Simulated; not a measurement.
**MgS: a single-point run**

Aim: a sound single-point run of MgS. The structure is shown as the input types it.

Computed with an electronic-structure code (density functional or hybrid calculation with the settings of its input, plane waves (as first typed), unless a step's input says otherwise).

1 further run of the same task is left out (it didn't finish). Runs told in other sessions of the task aren't counted.

**1. The structure to begin with**

Symmetry: F-43m, No. 216, cubic system. Conventional cell: a = 5.662 Å, b = 5.662 Å, c = 5.662 Å, α = 90.00°, β = 90.00°, γ = 90.00°. Mg (site symmetry -43m) is surrounded by 4 S at 2.45 Å. S (site symmetry -43m) is surrounded by 4 Mg at 2.45 Å.

As a file:

```cif
data_structure
_symmetry_space_group_name_H-M 'F-43m'
_symmetry_Int_Tables_number 216
_cell_length_a 5.6617
_cell_length_b 5.6617
_cell_length_c 5.6617
_cell_angle_alpha 90.000
_cell_angle_beta 90.000
_cell_angle_gamma 90.000
_cell_volume 181.49
loop_
_atom_site_label
_atom_site_type_symbol
_atom_site_symmetry_multiplicity
_atom_site_Wyckoff_symbol
_atom_site_fract_x
_atom_site_fract_y
_atom_site_fract_z
_atom_site_occupancy
Mg1 Mg 4 a 0.00000 0.00000 0.00000 1
S1 S 4 c 0.25000 0.25000 0.25000 1
```

**2. Input and run**

File input.yaml:

```yaml
crystal:
  lattice:
    - [0.0, 2.8308747668, 2.8308747668]
    - [2.8308747668, 0.0, 2.8308747668]
    - [2.8308747668, 2.8308747668, 0.0]
  atoms:
    - { symbol: Mg, position: [0.0, 0.0, 0.0] }
    - { symbol: S, position: [0.75, 0.75, 0.75] }
kpoints:
  mp_grid: { grid: [2, 4, 6] }
hamiltonian:
  xc: pbe
scf:
  occupations: { method: fixed }
  n_extra_bands: 4
output:
  forces: true
  stress: true
  eigenvalues: true
```

Launch:

```sh
dft run input.yaml --threads 4 --pin off --max-ram 4608MiB --backend cpu --events-out ev --progress --plain --runs-dir out
```

Q: Will this input give a usable result? If not, why, and what should change?

The program finished normally, with warnings (symmetry narrowed by mesh). Its log warns: «crystal.symmetry: narrowed to the stabiliser of the k-point mesh — unitary ops 24 → 2; excluded 22 operations that carry a point of the 2×4×6 mesh (shift [0, 0 ...»

The suspect setting: kpoints.mp_grid.grid is [2, 4, 6]. The mesh doesn't respect the lattice's symmetry: fewer operations survive, and spurious anisotropy appears.

The test: set kpoints.mp_grid.grid to [6, 6, 6].

Run times: of two timed runs behind this (inputs of 2 atoms), the shorter took 0.48 s of wall time and the longer 0.65 s, on 4 threads of Intel Xeon Platinum 8488C (Sapphire Rapids). For example: PBE single point, 0.48 s. The hosts were shared with other jobs. The program was a development build.
